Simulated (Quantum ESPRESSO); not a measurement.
**SiTe2 in Quantum ESPRESSO: the effect of strain**

The system is SiTe2.

```
Te Si
1.0
     3.64845    0.00000    0.00000
    -1.82423    3.29130    0.00000
     0.00000    0.00000    7.07909
Te Si
2 1
Direct
  0.66667 0.33333 0.22659
  0.33333 0.66667 0.77341
  0.00000 0.00000 0.00000
```

The cell comes from a database or a generator and needn't be the stable form of this composition.

Alike in all runs:

| Property | Result |
| --- | --- |
| Program | Quantum ESPRESSO 7.5 |
| Task | relaxation of the atoms |
| Functional | PBEsol |
| Potentials or basis | GBRV 1.5 PBEsol |
| Cutoff | 612 eV |
| Density cutoff | 4898 eV |
| k mesh | 8 × 8 × 4 |
| Occupations | fermi-dirac, width 0.05 eV |
| Spin | no spin polarisation |
| Kind of strain | uniaxial_x |
| Mixing beta | 0.5 |
| Most SCF iterations | 120 |
| SCF threshold | 6e-10 Ry |
| Most ionic steps | 40 |
| Forc conv thr | 0.0004 Ry/bohr |
| Etot conv thr | 1e-05 Ry |

Each run relaxes the cell or the atoms first.

```tsv
strain	pressure (GPa)
-0.04	0.1
-0.02	-0.9
-0.01	-1.3
0	-1.7
0.01	-2.1
0.02	-2.5
0.04	?
```

**Question.** What does the run with strain 0.04 give?

**Answer.** Pressure -3.1 GPa.

Worked out: A straight line through the other rows of the pressure, of slope -42.9 GPa per unit of strain, extrapolates to -3.4 GPa, against the run's -3.1.

Caveats: this functional lacks dispersion, which binds the layers, so the pressure and a relaxed spacing across them are unreliable.

Timing: 7 timed runs behind this (PBEsol relaxation; inputs of 3 atoms) took 64 s to 3.7 min of wall time each (median 3 min), on 2 MPI ranks of Arm Neoverse V1. Launch command: `OMP_NUM_THREADS=1 mpirun -n 2 pw.x -nk 2 -in pw.in > pw.out`. The hosts were shared with other jobs, which can slow a run.
